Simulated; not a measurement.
**Mg2SiS4: Core-electron binding energies**

Cell: a computed structure from the Materials Project (it need not be an observed phase); a hole's nearest image is 5.9 Å away.

Space group Pnma (No. 62); a = 12.7074, b = 7.4328, c = 5.9278 Å.

| site | Wyckoff | site symmetry | x | y | z |
| --- | --- | --- | --- | --- | --- |
| Mg1 | 4a | -1 | 0.0000 | 0.5000 | 0.0000 |
| Mg5 | 4c | .m. | 0.7685 | 0.7500 | 0.4922 |
| Si9 | 4c | .m. | 0.5894 | 0.7500 | 0.9061 |
| S13 | 4c | .m. | 0.5923 | 0.7500 | 0.2608 |
| S17 | 4c | .m. | 0.4349 | 0.7500 | 0.7616 |
| S21 | 8d | 1 | 0.6661 | 0.5244 | 0.7537 |

One atom of each set is listed.

Computed with an electronic-structure code: DFT, PBE, plane waves and PAW, scalar-relativistic, 420 eV cutoff, Γ-centred 2×3×3 k-points, fixed occupations.

Each value is a total-energy difference between the cell with one core hole and the ground state (ΔSCF), counted from the top of the valence band. The cell with the hole is spin-polarised, as the shell with the hole is left with one unpaired spin. The periodic images are corrected with the calculated ε∞ = 4.82, 4.85, 5.29.

Question: Give the Mg 1s, Si 2p, S 2p lines of each distinct site.

Answer: 

```json
{"line": "Mg 1s", "atom": "1", "first shell": "6 S at 2.56–2.62 Å", "E_B (eV)": "1301.1", "shift from the lowest of its kind (eV)": "0.00", "j = l + ½ / j = l − ½ (eV)": "–"}
{"line": "Mg 1s", "atom": "5", "first shell": "6 S at 2.57–2.63 Å", "E_B (eV)": "1301.2", "shift from the lowest of its kind (eV)": "0.13", "j = l + ½ / j = l − ½ (eV)": "–"}
{"line": "Si 2p", "atom": "9", "first shell": "4 S at 2.10–2.14 Å", "E_B (eV)": "100.3", "shift from the lowest of its kind (eV)": "–", "j = l + ½ / j = l − ½ (eV)": "100.1 / 100.7"}
{"line": "S 2p", "atom": "13", "first shell": "1 Si at 2.10 Å, 3 Mg at 2.62–2.63 Å", "E_B (eV)": "160.9", "shift from the lowest of its kind (eV)": "0.08", "j = l + ½ / j = l − ½ (eV)": "160.5 / 161.7"}
{"line": "S 2p", "atom": "17", "first shell": "1 Si at 2.14 Å, 3 Mg at 2.56–2.57 Å", "E_B (eV)": "160.8", "shift from the lowest of its kind (eV)": "0.02", "j = l + ½ / j = l − ½ (eV)": "160.4 / 161.7"}
{"line": "S 2p", "atom": "21", "first shell": "1 Si at 2.14 Å, 3 Mg at 2.60–2.63 Å", "E_B (eV)": "160.8", "shift from the lowest of its kind (eV)": "0.00", "j = l + ½ / j = l − ½ (eV)": "160.4 / 161.6"}
```

For p, d and f shells E_B is the weighted mean of the two lines, whose splitting comes from the free atom's Dirac orbitals.

The program doubts some values: the hole's higher moments are large; the potential far from the hole hasn't levelled off. Shifts between sites are good to a few tenths of an eV; absolute PBE values can be off by an eV or more. Multiplets, satellites and widths aren't calculated.

Hardware: 4 threads of Intel Xeon Platinum 8488C (Sapphire Rapids) (x86_64; 4 cores open to the job, memory cap 8.0 GiB, no GPU), a shared host with a load of 0.4 a core. Wall time 3.2 min, CPU time 12 min, peak memory 2.5 GiB.
